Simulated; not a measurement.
# BaGaSnH

```
CELL_PARAMETERS angstrom
4.59140 0.00000 0.00000
-2.29570 3.97627 0.00000
0.00000 0.00000 5.42570
ATOMIC_POSITIONS crystal
Ba 0.33333 0.66667 0.00000
Ga 0.00000 0.00000 0.58770
Sn 0.66667 0.33333 0.45940
H 0.00000 0.00000 0.90920
```

Atoms are numbered in the order listed.

The conventional cell has a = 4.591 Å, b = 4.591 Å, c = 5.426 Å, α = 90.00°, β = 90.00°, γ = 120.00°. Ba (atom 1) has 3 H at 2.70 Å as nearest neighbours. Around Ga (atom 2) lie 1 H at 1.74 Å. Sn (atom 3) is surrounded by 3 Ga at 2.74 Å. Around H (atom 4) lie 1 Ga at 1.74 Å.

The cell is COD entry 4124025, as deposited and not checked against the literature; nothing was relaxed.

Spin–orbit coupling is left out, though it moves levels of the heavy atoms by tenths of an eV or more.

Levels of theory: DFT, PBE, all-electron LAPW, scalar-relativistic; DFT, PBE, PAW with the program's default frozen-core files, scalar-relativistic; DFT, PBE, all-electron PAW with datasets made for the crystal, scalar-relativistic.

For LAPW: a Γ-centred 6×6×5 k mesh, Fermi–Dirac smearing of 0.02 eV, basis error target 0.5 meV/atom, no spin polarisation. PAW takes a cutoff of 420 eV at this cell. The crystal-made all-electron datasets (AE datasets) take a cutoff of 360 eV at this cell. The runs share mesh, smearing and spin set-up. Values come from LAPW unless marked.

Spin–orbit coupling is left out, which moves gradients at and beside heavy atoms by some per cent and at worst by a factor of two.

```json
{"Pressure at this cell": "-0.06 GPa", "Volume per atom": "24.76 Å³"}
```

Task: Stress xx, yy, zz (compression positive): what does the calculation give?

Result: 0.08, 0.08, -0.33 GPa.

Task: Predict this quantity. Band gap.

Result: 0.11 eV, direct at A (0, 0, 0.5) (so small a gap may close at points that the mesh and path miss).

Task: Bader charges (from the PAW run): what does the calculation give?

Result: Ba1 +1.25, Ga2 -0.01, Sn3 -0.70, H4 -0.55 e.

Task: Predict this quantity. Field gradients Vzz (crystal-made datasets).

Result: Ba1 5.15 (η = 0.00), Ga2 2.54 (η = 0.00), Sn3 -12.97 (η = 0.00), H4 0.39 (η = 0.00) in 10²¹ V/m².

Task: Löwdin charges (with 0.28 e of the cell spilling out of the atomic basis, so their sizes and signs hang on that basis): what does the calculation give?

Result: Ba1 1.77, Ga2 -0.57, Sn3 -0.62, H4 -0.29 e.

Task: Give the computed value. Largest force.

Result: 0.027 eV/Å on H4.

Timing: 3 timed runs behind this (inputs of 4 atoms) needed 52 s to 2.2 min of wall time each, on one thread (processor not recorded). The program was a development build.
